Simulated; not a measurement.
**Sc vacancy in LaScGe, calculated**

Level of theory: PBEsol, no spin polarisation, scalar-relativistic; plane waves to 420 eV (PAW set soft_2), k-mesh 3×3×3.

The relaxed host crystal (no gap at this level of theory):

```
CELL_PARAMETERS angstrom
-2.15284 2.15284 8.02075
2.15284 -2.15284 8.02075
2.15284 2.15284 -8.02075
ATOMIC_POSITIONS crystal
Ge 0.88100 0.88100 0.00000
Ge 0.11900 0.11900 0.00000
La 0.67741 0.67741 0.00000
La 0.32259 0.32259 0.00000
Sc 0.00000 0.50000 0.50000
Sc 0.50000 0.00000 0.50000
```

Supercell of 30 atoms, rows of the matrix [[2,1,3],[1,-2,-1],[-1,1,-1]] times the cell vectors; Sc vacancy at (0.000, 0.500, 0.500) in fractions of the cell above. Atoms are relaxed at the host's cell.

Distances from the empty Sc site (Å), by shell of the perfect crystal:

| shell | perfect crystal | relaxed, charge 0 |
| --- | --- | --- |
| 4 Ge | 2.88 | 3.04 |
| 4 Sc | 3.04 | 2.65 (2.59 to 2.70) |
| 4 La | 3.57 | 3.51 |

```json
{"charge": "0", "gap of the cell on the mesh (eV)": "0.00"}
```

Formation energy of the neutral defect: 1.20 eV, taking atoms from and to the elements' standard states (no corrections for gases), so it belongs to those chemical potentials alone.

Caveats: small supercell, so energies and levels can be off by tenths of an eV; the atoms kept the symmetry of the start, so a distorted state could lie lower.

Wall times, where recorded: PBEsol single point (30 atoms), 7.1 s; PBEsol cell relaxation (6 atoms), 17 s; PBEsol relaxation (29 atoms), 76 s. They ran on 8 threads of Intel Xeon 6975P-C (Granite Rapids). Launch command: `dft run input.yaml --threads 8 --pin off --max-ram 14336MiB --backend cpu --events-out ev --progress --plain --runs-dir out`. Each time covers all that its run computed. The machines were shared, and the program was a development build.
